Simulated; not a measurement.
A plane-wave DFT run (scalar-relativistic PAW potentials unless the input names others): input and command.

```yaml
crystal:
  lattice:
    - [0.0, 5.6891736714, 5.6891736714]
    - [5.6891736714, 0.0, 5.6891736714]
    - [5.6891736714, 5.6891736714, 0.0]
  atoms:
    - { symbol: Cs, position: [0.75, 0.75, 0.75] }
    - { symbol: Cs, position: [0.25, 0.25, 0.25] }
    - { symbol: Ag, position: [0.5, 0.5, 0.5] }
    - { symbol: Sb, position: [0.0, 0.0, 0.0] }
    - { symbol: Br, position: [0.7204229871, 0.2795770129, 0.2180566551] }
    - { symbol: Br, position: [0.248816834, 0.248816834, 0.751183166] }
    - { symbol: Br, position: [0.2795770129, 0.7204229871, 0.7819433449] }
    - { symbol: Br, position: [0.2180566551, 0.7819433449, 0.2795770129] }
    - { symbol: Br, position: [0.7819433449, 0.2180566551, 0.7204229871] }
    - { symbol: Br, position: [0.751183166, 0.751183166, 0.248816834] }
basis:
  ecutwfc: 420
kpoints:
  mp_grid: { grid: [4, 4, 4] }
hamiltonian:
  xc: pbe
scf:
  occupations: { method: fermi_dirac, width: 0.1 }
output:
  forces: true
  eigenvalues: true
  stress: true
```

```bash
dft run input.yaml --threads 2 --pin off --max-ram 5120MiB --backend cpu --events-out ev --progress --plain --runs-dir out
```

Abridged log:
```
Basis set: ecut = 420 eV, 7239 PW (Γ), exchange–correlation on 108×108×108 points (8 copies of the dense FFT grid, shifted against one another)
Bands: 57, of which v1, the nominal top of the filled ones, is band 47 counted from 1 (46 counted from 0)
Symmetry: 8 space group operations
k-points: 14 of 64
SCF iter   1: F=—  HF=-42126.599396 eV  |F-HF|=—  |Δ(HF+E_count)|=         —  Δρ=7.43e-4  dr2=1.98e-3  ethr=1.77e-3  ⟨swp⟩=10.7  Hψ=4009  notcnv=0  defer=12
SCF iter   2: F=—  HF=-42126.608084 eV  |F-HF|=—  |Δ(HF+E_count)|=   8.69e-3  Δρ=3.60e-4  dr2=8.32e-4  ethr=2.11e-6  ⟨swp⟩=3.0  Hψ=2066  notcnv=0  defer=14
SCF iter   3: F=—  HF=-42126.608192 eV  |F-HF|=—  |Δ(HF+E_count)|=   1.08e-4  Δρ=1.51e-4  dr2=8.44e-5  ethr=8.85e-7  ⟨swp⟩=2.0  Hψ=1033  notcnv=0  defer=5
automatic band count: iteration 3 solves 56 bands in place of 57: the levels show a gap, and the empty bands left out lie too high to hold charge; the band table lists the bands solved (type scf.n_extra_bands for more)
SCF iter   4: F=—  HF=-42126.608218 eV  |F-HF|=—  |Δ(HF+E_count)|=   2.63e-5  Δρ=5.98e-5  dr2=1.64e-5  ethr=8.97e-8  ⟨swp⟩=2.2  Hψ=1228  notcnv=0  defer=5
SCF iter   5: F=—  HF=-42126.608238 eV  |F-HF|=—  |Δ(HF+E_count)|=   1.96e-5  Δρ=2.92e-5  dr2=4.91e-6  ethr=1.74e-8  ⟨swp⟩=2.0  Hψ=1369  notcnv=0  defer=5
SCF iter   6: F=—  HF=-42126.608238 eV  |F-HF|=—  |Δ(HF+E_count)|=   2.06e-7  Δρ=8.35e-6  dr2=3.14e-7  ethr=5.22e-9  ⟨swp⟩=2.0  Hψ=1415  notcnv=0  defer=5
SCF iter   7: F=-42126.608238 eV  HF=-42126.608238 eV  |F-HF|=5.72e-9  |Δ(HF+E_count)|=   1.29e-7  Δρ=2.51e-6  dr2=3.67e-8  ethr=1.06e-10  ⟨swp⟩=13.3  Hψ=3997  notcnv=0
SCF 1 converged in 7 iterations: F = -42126.608238 eV  dr2 = 3.67e-8
SCF converged after 7 iterations
Free energy (F): -42126.608238 eV
Harris-Foulkes:  -42126.608238 eV  (|F-HF|=5.72e-9)
Internal energy: -42126.607020 eV  (E = F + TS)
E sigma→0 (E₀):  -42126.607629 eV
Entropy (-TS):   -0.001218 eV (-0.122 meV/atom)
Fermi energy:    4.352596 eV
--- Forces (eV/Å), atoms counted from 1 ---
  atom   1  Cs     0.00000000     0.00000000     0.00000000
  atom   2  Cs     0.00000000     0.00000000     0.00000000
  atom   3  Ag     0.00000000     0.00000000     0.00000000
  atom   4  Sb     0.00000000     0.00000000     0.00000000
  atom   5  Br    -0.05521658     0.03516500     0.00000000
  atom   6  Br     0.00000000     0.00000000    -0.00766338
  atom   7  Br     0.05521658    -0.03516500     0.00000000
  atom   8  Br    -0.03516500    -0.05521658     0.00000000
  atom   9  Br     0.03516500     0.05521658     0.00000000
  atom  10  Br     0.00000000     0.00000000     0.00766338
--- Stress (GPa, compression-positive) ---
       -0.253051       0.000000       0.000000
        0.000000      -0.253051       0.000000
        0.000000       0.000000       0.143617
  P = ⅓ Tr σ = -0.1208 GPa (-1.208 kbar)
```

Apart from outputs and empty bands, the input differs from a reference run on usual settings in scf.occupations.method: "gaussian" → "fermi_dirac"; scf.occupations.width: 0.05 → 0.1. The reference, at the same geometry (not necessarily relaxed), gave pressure -0.12 GPa, largest force 0.065 eV/Å, gap on the mesh 0.98 eV. This run converged in 7 SCF iterations (reference: 7) with an energy at zero smearing 0.04 meV/atom above the reference's, pressure -0.12 GPa, largest force 0.065 eV/Å, gap on the mesh 0.98 eV.

The run took 12 s on 2 threads of Arm Neoverse V1 (shared host), peak memory 0.79 GiB.